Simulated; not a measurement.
# Gd2O3 under changes of volume

One of the cells (14.192 Å³/atom); the others are scaled copies at fixed shape and fractional positions:

```
CELL_PARAMETERS angstrom
3.72853 0.00000 0.00000
-1.86426 3.22900 0.00000
0.00000 0.00000 5.89413
ATOMIC_POSITIONS crystal
Gd 0.33333 0.66667 0.24788
Gd 0.66667 0.33333 0.75212
O 0.33333 0.66667 0.64569
O 0.66667 0.33333 0.35431
O 0.00000 0.00000 0.00000
```

The cell comes from a database or a generator and needn't be the stable form of this composition.

```yaml
Program: an electronic-structure code
Functional: PBE
Potentials_or_basis: built-in PAW
Cutoff: "420 eV (not typed: the program's choice for these potentials)"
k_mesh: 8 × 8 × 5
Occupations: fermi-dirac, width 0.05 eV
Spin: collinear spin, ferromagnetic start
Starting_moments: "[7.0, 7.0, 0.0, 0.0, 0.0] μB"
```

```csv
volume (Å³/atom),energy over the lowest point (meV/atom),pressure (GPa),gap on the mesh (eV),largest force (eV/Å)
13.341,?,?,?,?
13.625,22.06,9.4,3.05,0.320
13.909,8.70,5.7,3.01,0.159
14.192,1.56,2.4,2.96,0.010
14.476,0.00,-0.6,2.91,0.129
14.760,3.46,-3.3,2.86,0.259
15.044,11.45,-5.7,2.80,0.379
```

**Question.** What does the run at 13.341 Å³/atom give?

**Answer.** Energy over the lowest point 42.26 meV/atom; pressure 13.5 GPa; gap on the mesh 3.09 eV; largest force 0.493 eV/Å.

Worked out: A Birch-Murnaghan fit of order 3 (a polynomial in V^(-2/3)) to the other rows has its minimum at 14.42 Å³/atom with B0 = V·E''(V) = 147 GPa and B' = 4.4 at fixed shape and positions, which overstates the stiffness. It gives 42.35 meV/atom at 13.341 Å³/atom, against the run's 42.26, and -dE/dV = 13.5 GPa, against 13.5. A straight line through the other rows of the gap, of slope -2.52 eV per unit of ln V (its deformation potential), extrapolates to 3.11 eV, against the run's 3.09.

Energies are extrapolated to zero smearing.

Caveats: odd divisions of the mesh miss points on the zone boundary, where band edges often lie, so the gap on the mesh can be too wide; spin-orbit coupling is left out, which moves the levels of the heavy elements; without U or exact exchange the f levels are misplaced, which can shift volumes.

A mesh can miss the band edges.

Time and hardware: 7 timed runs behind this (PBE single point; inputs of 5 atoms) took 10 to 15 s of wall time each (median 13 s), on 2 threads of Arm Neoverse V1. Launch command: `dft run input.yaml --threads 2 --pin off --max-ram 5120MiB --backend cpu --events-out ev --progress --plain --runs-dir out`. The hosts were shared with other jobs. The program was a development build.
